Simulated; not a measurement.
FePt$_{3}$ (Pm-3m): electronic heat capacity from the density of states

Method: DFT PBE, scalar-relativistic, plane waves, PAW.

Settings: cutoff 420 eV, Γ-centred mesh 12×12×12 on the computed 4-atom cell, Gaussian smearing of 0.10 eV; collinear spin from starting moments 3.66 0.43 0.43 0.43 μB.

Relaxed cell: Pm-3m, a = 3.912 Å, b = 3.912 Å, c = 3.912 Å, α = 90.00°, β = 90.00°, γ = 90.00°, 4 atoms in the primitive cell. Whether it is the stable form of this composition wasn't checked.

The density of states at the Fermi level is 3.957 states/eV in the cell of 4 atoms (1 formula unit; both spins, tetrahedra on a 18×18×18 mesh). The run ends with a moment of 4.43 μB a cell (largest on a site 3.32 μB), and the figure is for this state; a paramagnetic sample can have a quite different one. Another magnetic order, if the compound takes it, can change N(E_F) and the shape of the cell a good deal.

Problem. What Sommerfeld coefficient does this give?

Solution. Per formula unit N(E_F) = 3.957 states/eV. γ = (π²/3) k_B² N(E_F) N_A = 2.357 mJ/(mol K²) per state/eV, so γ = 9.3 mJ/(mol K²), a mole of formula units. This is the bare band result: a measured γ of the same phase and magnetic order is as a rule larger by a factor 1 + λ from phonons and spin fluctuations. N(E_F) at one energy is sensitive to the mesh where the density of states has sharp peaks.

Spin-orbit coupling is left out, which matters for the bands of heavy elements. Only parallel moments were tried here.

Only this magnetic start was tried.

Time and hardware: a run of the calculation behind this (4 atoms in its input, 2 SCF iterations) took 62 s of wall time on one thread of Intel Xeon Platinum 8488C (Sapphire Rapids), with a peak memory of 0.77 GiB. Launch command: `dft run input.yaml --threads 1 --pin off --max-ram 2560MiB --backend cpu --events-out ev --progress --plain --runs-dir out`. The host was shared with other jobs. The program was a development build.
